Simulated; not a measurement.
Structure: Na2WO4 (Fd-3m) from a database structure, at its r2SCAN minimum. The symmetry is Fd-3m (No. 227, cubic); conventional cell a = 9.088 Å, 13.41 Å³ an atom. Around Na lie 6 O at 2.38 Å; around W lie 4 O at 1.78 Å; around O lie 1 W at 1.78 Å and 3 Na at 2.38 Å.

```yaml
crystal:
  lattice:
    - [0.00000, 4.54422, 4.54422]
    - [4.54422, 0.00000, 4.54422]
    - [4.54422, 4.54422, 0.00000]
  atoms:
    - { symbol: Na, position: [0.12500, 0.62500, 0.62500] }
    - { symbol: Na, position: [0.62500, 0.12500, 0.62500] }
    - { symbol: Na, position: [0.62500, 0.62500, 0.12500] }
    - { symbol: Na, position: [0.62500, 0.62500, 0.62500] }
    - { symbol: W, position: [0.25000, 0.25000, 0.25000] }
    - { symbol: W, position: [0.00000, 0.00000, 0.00000] }
    - { symbol: O, position: [0.90995, 0.36335, 0.36335] }
    - { symbol: O, position: [0.36335, 0.90995, 0.36335] }
    - { symbol: O, position: [0.36335, 0.36335, 0.90995] }
    - { symbol: O, position: [0.36335, 0.36335, 0.36335] }
    - { symbol: O, position: [0.34005, 0.88665, 0.88665] }
    - { symbol: O, position: [0.88665, 0.34005, 0.88665] }
    - { symbol: O, position: [0.88665, 0.88665, 0.34005] }
    - { symbol: O, position: [0.88665, 0.88665, 0.88665] }
```

4 runs of a PAW code on this cell differ in the functional (and in the settings that go with it). Levels are in eV from each run's valence top; v1 is the last filled band, c1 the first empty one.

Run A, mean stress +4.5 GPa (compression positive):
```
point     v4     v3     v2     v1    c1    c2
    Γ  -0.12   0.00   0.00   0.00  5.16  5.33
    X  -0.29  -0.29  -0.09  -0.09  5.33  5.33
    U  -0.29  -0.25  -0.19  -0.13  5.36  5.37
    L  -0.17  -0.13  -0.13  -0.11  5.38  5.38
```

Run B, mean stress 0.0 GPa (compression positive):
```
point     v4     v3     v2     v1    c1    c2
    Γ  -0.12   0.00   0.00   0.00  5.74  5.74
    X  -0.29  -0.29  -0.10  -0.10  5.76  5.76
    U  -0.29  -0.25  -0.20  -0.13  5.79  5.80
    L  -0.18  -0.13  -0.13  -0.11  5.80  5.80
```

Run C, mean stress -0.6 GPa (compression positive):
```
point     v4     v3     v2     v1    c1    c2
    Γ  -0.14   0.00   0.00   0.00  7.49  7.69
    X  -0.31  -0.31  -0.11  -0.11  7.68  7.68
    U  -0.31  -0.27  -0.21  -0.14  7.72  7.72
    L  -0.19  -0.16  -0.16  -0.12  7.75  7.75
```

Run D, mean stress -0.5 GPa (compression positive):
```
point     v4     v3     v2     v1    c1    c2
    Γ  -0.14   0.00   0.00   0.00  6.75  6.90
    X  -0.31  -0.31  -0.11  -0.11  6.90  6.90
    U  -0.31  -0.26  -0.21  -0.14  6.93  6.94
    L  -0.18  -0.15  -0.15  -0.12  6.96  6.96
```

Q: Match the runs to PBE, r2SCAN, HSE06, PBE0.

A: A is PBE, B is r2SCAN, C is PBE0, D is HSE06. In order of the gap: PBE 5.16, r2SCAN 5.71, HSE06 6.75, PBE0 7.49 eV. The stress vanishes for r2SCAN, which relaxed the cell.

No spin polarisation and no zero-point or thermal motion.

Spin-orbit coupling is left out, which matters wherever the heavy atoms make up the band edges.

The program warns that its thresholds are loose for a hybrid's stress.

The meshes of the hybrids are coarse, so their gaps aren't converged to the digits shown.

Wall-clock times with 14 atoms in the input: PBE band structure, 3.7 s; r2SCAN single point, 4.2 s; r2SCAN relaxation, 4.9 s; PBE relaxation, 7.6 s; PBE0 single point, 64 s; HSE06 single point, 68 s. They ran on one NVIDIA H100 GPU, with 2 threads of AMD EPYC 7R13 (Zen 3). The times give a sense of scale, and aren't a controlled comparison. The hosts were shared with other jobs. The program was a development build.
